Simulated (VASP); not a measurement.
## GdMg3 under changes of volume

One of the cells (24.902 Å³/atom); the others are scaled copies at fixed shape and fractional positions:

```
CELL_PARAMETERS angstrom
0.00000 3.67921 3.67921
3.67921 0.00000 3.67921
3.67921 3.67921 0.00000
ATOMIC_POSITIONS crystal
Gd 0.00000 0.00000 0.00000
Mg 0.75000 0.75000 0.75000
Mg 0.25000 0.25000 0.25000
Mg 0.50000 0.50000 0.50000
```

* Program: VASP 6.6.1
* Functional: PBE
* Potentials or basis: VASP PAW PBE potentials, release 64 (Gd, Mg)
* Cutoff: 520 eV
* k mesh: 6 × 6 × 6
* Occupations: fermi-dirac, width 0.05 eV
* Spin: collinear spin, ferromagnetic start
* Starting moments: [7.0, 0.0, 0.0, 0.0] μB

```csv
volume (Å³/atom),energy over the lowest point (meV/atom),pressure (GPa),moment (μB per cell)
22.949,19.26,3.5,7.12
23.437,10.21,2.5,7.14
23.925,4.16,1.5,7.15
24.902,0.00,0.0,7.17
25.390,?,?,?
25.878,4.88,-1.5,7.18
```

Q: What does the run at 25.390 Å³/atom give?

A: Energy over the lowest point 1.39 meV/atom; pressure -0.8 GPa; moment 7.17 μB per cell.

Worked out: A Birch-Murnaghan fit of order 3 (a polynomial in V^(-2/3)) to the other rows has its minimum at 24.83 Å³/atom with B0 = V·E''(V) = 38 GPa and B' = 3.8. It gives 1.42 meV/atom at 25.390 Å³/atom, against the run's 1.39, and -dE/dV = -0.8 GPa, against -0.8. A straight line through the other rows of the moment, of slope 0.0198 μB per Å³/atom, gives 7.18 μB, against the run's 7.17.

Energies are extrapolated to zero smearing.

Caveats: without U or exact exchange the f levels are misplaced, which can shift volumes.

Timing: 6 timed runs behind this (PBE equation of state; inputs of 4 atoms) needed 73 to 97 s of wall time each (median 88 s), on one MPI rank of Intel Xeon 6975P-C (Granite Rapids). Launch command: `mpirun -np 1 vasp_std > vasp.out`. The hosts were shared with other jobs, which can slow a run.
